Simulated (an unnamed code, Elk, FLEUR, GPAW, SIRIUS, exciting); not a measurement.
**Bi: programs and potentials compared**

```
CELL_PARAMETERS angstrom
-1.98143 1.98143 1.98143
1.98143 -1.98143 1.98143
1.98143 1.98143 -1.98143
ATOMIC_POSITIONS crystal
Bi 0.00000 0.00000 0.00000
```

This isn't the form of Bi at room conditions, which is rhombohedral.

Alike in all runs: task equation of state; functional PBEsol; k mesh 9 × 9 × 9; occupations fermi-dirac, width 0.05 eV; no spin polarisation; no spin-orbit coupling.

| program and potentials | plane-wave cutoff (eV) | notes | equilibrium volume (Å³/atom) | bulk modulus (GPa) |
| --- | --- | --- | --- | --- |
| Elk, all-electron APW+lo, large basis | - | - | 30.08 | 60.4 |
| SIRIUS, PseudoDojo 0.4.1 PBEsol standard (scalar relativistic) | 915 | - | 30.08 | 60.7 |
| GPAW, PAW data sets generated for this functional | 600 | - | 29.98 | 59.7 |
| unnamed code, all-electron LAPW, scalar-relativistic | - | - | 30.05 | 60.3 |
| FLEUR, all-electron, FLAPW | - | - | 30.07 | 60.4 |
| exciting, all-electron LAPW+lo, shipped species files, valence relativity iora* | - | - | 30.05 | 59.6 |

The equilibrium volume spans 29.98 (GPAW, PAW data sets generated for this functional) to 30.08 Å³/atom (SIRIUS, PseudoDojo 0.4.1 PBEsol standard (scalar relativistic)), with all-electron results at 30.05 to 30.08. The bulk modulus spans 59.6 (exciting, all-electron LAPW+lo, shipped species files, valence relativity iora*) to 60.7 GPa (SIRIUS, PseudoDojo 0.4.1 PBEsol standard (scalar relativistic)), with all-electron results at 59.6 to 60.4. For a metal such a mesh isn't converged, which the comparison doesn't need.

Differences between rows come from potentials, basis sets and numerical settings, since the functional is the same but for its coding. Runs on potential files found faulty are left out.

The programs agree closely on the equation of state of body-centred cubic Bi. The PseudoDojo volume equals Elk's 30.08 Å³/atom, so the frozen core and pseudised valence region cost almost nothing here. GPAW gives the smallest volume, 29.98 Å³/atom, yet its bulk modulus lies below those of Elk and FLEUR. A simple shift along a common energy curve would normally make the more compact solid stiffer, so the curvature must differ slightly too, possibly through the PAW description of the semicore 5d shell.

The structure itself is a dense, high-pressure type. In the rhombohedral form, the half-filled 6p shell favours three short bonds per atom and a Peierls-like distortion that lowers the density of states at the Fermi level. Cubic symmetry forbids that distortion and leaves the p electrons in delocalised, metallic bonding. Spin-orbit coupling splits the 6p states of so heavy an element strongly, and because its omission is common to every run, the agreement can't reveal how far it would shift the volume or stiffness.

Wall times: PBEsol equation of state in the unnamed code, 28 s on one thread. The hosts were shared with other jobs. The unnamed code was a development build.
